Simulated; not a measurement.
Does this entry for K2PbS2O8 lie near equilibrium?

The cell is a COD entry, taken as it stands.

Space group R-3m:H (No. 166); a = 5.4764, c = 20.6012 Å, γ = 120.00°.

```csv
site,Wyckoff,site symmetry,x,y,z
K,6c,3m,0.0000,0.0000,0.7960
Pb,3a,-3m,0.0000,0.0000,0.0000
S,6c,3m,0.0000,0.0000,0.5960
O6,6c,3m,0.0000,0.0000,0.6650
O8,18h,.m,0.1550,0.8450,0.5620
```

One atom of each set is listed; the run and its k-mesh use a cell of 13 atoms with edges of 7.56, 7.56, 7.56 Å.

Level of theory: DFT, PBE, plane waves and PAW, scalar-relativistic, 420 eV cutoff, Γ-centred 5×5×5 k-points, Fermi–Dirac smearing 0.02 eV.

(1) Do the atoms and the cell lie near the calculated equilibrium?

Results:

(1) No. The largest force is 11 eV/Å, on atom 5 (S: 4 O at 1.42–1.63 Å), and the pressure is -3.5 GPa. Such values can come from imprecise or misplaced coordinates, missing atoms or a wrong setting of the space group; the run alone doesn't tell which, and gradients calculated on this entry can't be taken for those of the compound at ambient conditions.

The run behind this (13 atoms in its input) needed 19 s (wall time) on one thread of Arm Neoverse V2. Launch command: `dft run input.yaml --threads 1 --pin off --max-ram 2560MiB --backend cpu --events-out ev --progress --plain --runs-dir out`. The host was shared, and the program was a development build.
